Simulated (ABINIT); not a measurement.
Runs of ABINIT 10.8.3 (patched build) on MnPd. Symmetry: Pm-3m, No. 221, cubic system. Conventional cell: a = 3.110 Å, b = 3.110 Å, c = 3.110 Å, α = 90.00°, β = 90.00°, γ = 90.00°. Pd (site symmetry m-3m) is surrounded by 8 Mn at 2.69 Å. Mn (site symmetry m-3m) is surrounded by 8 Pd at 2.69 Å. The cell comes from a database or a generator and needn't be the stable form of this composition.

| level | gap on the mesh (eV) | pressure (GPa) | moment (μB) |
| --- | --- | --- | --- |
| LDA | none | -10.7 | 4.49 |
| BLYP | none | 8.9 | 4.47 |
| PBEsol | none | (a) | 4.53 |
| AM05 | none | (b) | 4.53 |

Alike in all rows: task band structure; potentials or basis JTH PAW PBE v2.0; spin collinear, ferromagnetic start; cell as given; k mesh 7 × 7 × 7; cutoff (eV) 844; smearing fermi-dirac 0.05 eV.

**Question.** Estimate the missing entries.

**Answer.** (a) -5.1; (b) -5.3.

Caveats: the PAW data sets were made with another functional, which shifts forces and pressure a little.

A k mesh can miss the band edges, and the runs leave out spin-orbit coupling on Pd.

A gap of «none» marks a metal or a gap under the smearing width.

Wall time of the runs with 2 atoms in the input: LDA band structure, 3 min; PBEsol band structure, 3.6 min; AM05 band structure, 3.9 min; BLYP band structure, 4.1 min. They ran on one thread of Arm Neoverse V1. Launch command: `abinit run.abi > log 2>&1`. Each time covers all that its run computed. The hosts were shared with other jobs.
